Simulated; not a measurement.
# LaZn: what relativity and spin–orbit coupling change

```
La Zn
1.0
     3.75000    0.00000    0.00000
     0.00000    3.75000    0.00000
     0.00000    0.00000    3.75000
La Zn
1 1
Direct
  0.50000 0.50000 0.50000
  0.00000 0.00000 0.00000
```

Atom numbers follow the list: La1, Zn2.

The cell is COD entry 9008827, as deposited and not checked against the literature; nothing was relaxed.

One fixed cell is solved with PBE by full-potential LAPW under different relativistic treatments. Pressure is positive in compression.

The runs use a Γ-centred 9×9×9 k mesh, Fermi–Dirac smearing of 0.05 eV, basis error target 1 meV/atom, no spin polarisation.

```json
{"setting": "scalar-relativistic", "P (GPa)": "0.66"}
{"setting": "non-relativistic", "P (GPa)": "?"}
{"setting": "with spin–orbit coupling", "P (GPa)": "0.64"}
{"setting": "scalar-relativistic, inner shells corrected to Dirac", "P (GPa)": "0.67"}
```

(1) What belongs in the row "non-relativistic", column "P (GPa)"?

## Answers

(1) 1.55.

Timing: 4 timed runs behind this (inputs of 2 atoms) needed 9.9 s to 1.9 min of wall time each, on one thread of Intel Xeon Platinum 8259CL (Skylake/Cascade Lake), where recorded. Some hosts were shared with other jobs. The program was a development build.
